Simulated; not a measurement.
AgI: the effect of functional

AgI:

```
I Ag
1.0
     0.00000    3.25793    3.25793
     3.25793    0.00000    3.25793
     3.25793    3.25793    0.00000
I Ag
1 1
Cartesian
  4.8869 4.8869 4.8869
  0.0000 0.0000 0.0000
```

Measurements of this composition are mostly on another form, of space group No. 229.

The cell isn't the ideal one: volume scaled by 1.02.

Alike in all runs:

* Program: an electronic-structure code
* Task: single point
* Potentials or basis: built-in PAW
* k mesh: 7 × 7 × 7
* Occupations: fermi-dirac, width 0.05 eV
* Spin: no spin polarisation

Q: One run gave: gap on the mesh 1.05 eV; pressure -2.6 GPa. Which functional did it use?
A. LDA
B. PBEsol
C. r2SCAN
D. PBE

A: A.

```csv
functional,cutoff,gap on the mesh (eV),pressure (GPa)
LDA,420 eV (not typed: the program's choice for these potentials),1.05,-2.6
PBE,420 eV (not typed: the program's choice for these potentials),1.34,1.5
PBEsol,420 eV (not typed: the program's choice for these potentials),1.20,-1.0
r2SCAN,500 eV (not typed: the program's choice for these potentials),1.82,0.9
```

Caveats: odd divisions of the mesh miss points on the zone boundary, where band edges often lie, so the gap on the mesh can be too wide; spin-orbit coupling is left out, which moves the levels of the heavy elements; the PAW data sets come from PBE, with cores solved anew for the run's functional, which leaves a small shift of forces and pressure (some runs).

Wall times with 2 atoms in the input: PBEsol single point, 5.7 s; PBE single point, 6.4 s; LDA single point, 6.7 s; r2SCAN single point, 9.1 s. They ran on 2 threads of Intel Xeon at 2.5 GHz (Skylake/Cascade Lake). Launch command: `dft run input.yaml --threads 2 --pin off --max-ram 5632MiB --backend cpu --events-out ev --progress --plain --runs-dir out`. This isn't a like-for-like benchmark. The hosts were shared, and the program was a development build.
